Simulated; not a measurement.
# ZrS2: random displacements

Method: DFT PBE, scalar-relativistic, plane waves, PAW. Cutoff 420 eV, Γ-centred 6×6×6 k-points, Gaussian smearing of 0.05 eV. No spin polarisation. Energies are free energies at this smearing, counted from the undisturbed cell; pressure is positive in compression.

The undisturbed cell (as given, not relaxed at this level):

```xyz
12
Lattice="1.8150 3.1437 -5.8500 1.8150 3.1437 5.8500 3.6300 -6.2873 0.0000" Properties=species:S:1:pos:R:3 pbc="T T T"
Zr    1.8150   -3.1437    0.0000
Zr    0.0000    0.0000    0.0000
Zr    3.6300    0.0000    0.0000
Zr    1.8150    3.1437    0.0000
S     1.8150   -1.0479    1.4578
S     3.6300   -4.1916    1.4578
S     3.6300    2.0958    1.4578
S     5.4450   -1.0479    1.4578
S     5.4450    1.0479   -1.4578
S     3.6300    4.1916   -1.4578
S     3.6300   -2.0958   -1.4578
S     1.8150    1.0479   -1.4578
```

The cell holds layers and no dispersion correction was added, so their binding is poorly described.

The atoms are displaced (Å, in the unstrained cell):

| atom | ux | uy | uz |
| --- | --- | --- | --- |
| Zr1 | -0.068 | 0.113 | -0.009 |
| Zr2 | 0.165 | -0.128 | 0.089 |
| Zr3 | 0.120 | -0.147 | 0.241 |
| Zr4 | -0.002 | 0.149 | -0.131 |
| S5 | -0.054 | 0.030 | 0.027 |
| S6 | -0.040 | 0.009 | 0.185 |
| S7 | 0.015 | 0.059 | 0.079 |
| S8 | 0.015 | 0.021 | -0.010 |
| S9 | 0.054 | -0.065 | -0.145 |
| S10 | -0.126 | -0.223 | -0.222 |
| S11 | 0.014 | 0.258 | 0.043 |
| S12 | -0.094 | -0.077 | -0.147 |

Strain (Voigt, engineering shear): (0.0461, 0.0179, 0.0749, 0.0503, -0.0154, 0.0155).

(1) What are the energy change, the stress and the forces?

Answers

(1) ΔE = 331.6 meV/atom; stress (xx, yy, zz, yz, xz, xy; compression positive) (-6.16, -6.09, -12.11, -1.92, 1.91, -2.03) GPa; gap on the mesh 0.33 eV.
```
atom Fx (eV/Å) Fy Fz
 Zr1       0.34  -2.44  -0.05
 Zr2      -1.40   3.41  -1.96
 Zr3      -0.90   2.31  -1.85
 Zr4       0.25  -1.89   0.10
  S5       0.98  -0.90  -0.24
  S6      -0.06  -0.26  -2.78
  S7       0.12   0.12  -2.07
  S8       1.04  -1.01  -0.13
  S9      -0.19   0.46   2.72
 S10       0.50   0.52   2.40
 S11      -0.27  -0.59   1.24
 S12      -0.42   0.25   2.62
```

Cost: 1 run of about 2.7 core-minutes, on Arm Neoverse V2 (shared hosts).